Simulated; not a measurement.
# ErSi2Ni with different potentials

System: ErSi2Ni, a cell derived from the structure in space group 63 by a strain and random displacements, 8 atoms in the cell.

```
Er Ni Si
1.0
     0.00668    0.06795    3.81440
    -3.97060    0.01831   -0.00670
     2.02363   -8.40575   -0.13925
Er Ni Si
2 2 4
Direct
  0.49453 0.97035 0.60805
  0.00411 0.19670 0.03841
  0.50427 0.77433 0.18903
  0.99837 0.37910 0.47557
  0.48885 0.62486 0.90647
  0.00156 0.53761 0.73532
  0.48414 0.36229 0.32081
  0.00184 0.83607 0.33941
```

All runs use PBE; k-mesh 3×3×1 Γ-centred; Fermi–Dirac smearing of 0.15 eV; no spin polarisation; no spin–orbit coupling. The program's pressures include its basis correction.

```csv
run,pressure (GPa),Fy on Si6 (eV/Å)
"built-in PAW hard set, 700 eV",5.09,-1.040
"built-in PAW soft set 1, 420 eV",5.11,-1.045
"unnamed code hand-made PAW, 920 eV",5.14,-1.047
```

(1) What does the all-electron calculation give for these quantities?

## Answers

(1) All-electron LAPW, inner shells by Dirac's equation: pressure 5.10 GPa, Fy on Si6 -1.042 eV/Å. All forces:

```tsv
atom	Fx (eV/Å)	Fy (eV/Å)	Fz (eV/Å)
Er1	0.038	-0.472	0.266
Er2	0.113	0.097	-0.350
Ni3	-0.529	1.033	-0.367
Ni4	-1.128	0.378	-0.113
Si5	0.078	-0.128	0.809
Si6	-0.138	-1.042	-0.677
Si7	0.931	-0.595	0.343
Si8	0.635	0.728	0.090
```

The k-mesh is coarse, so these values belong to this mesh and can lie far from the converged ones. The open f shell is treated without spin here, so this is a model state and not the ground state.
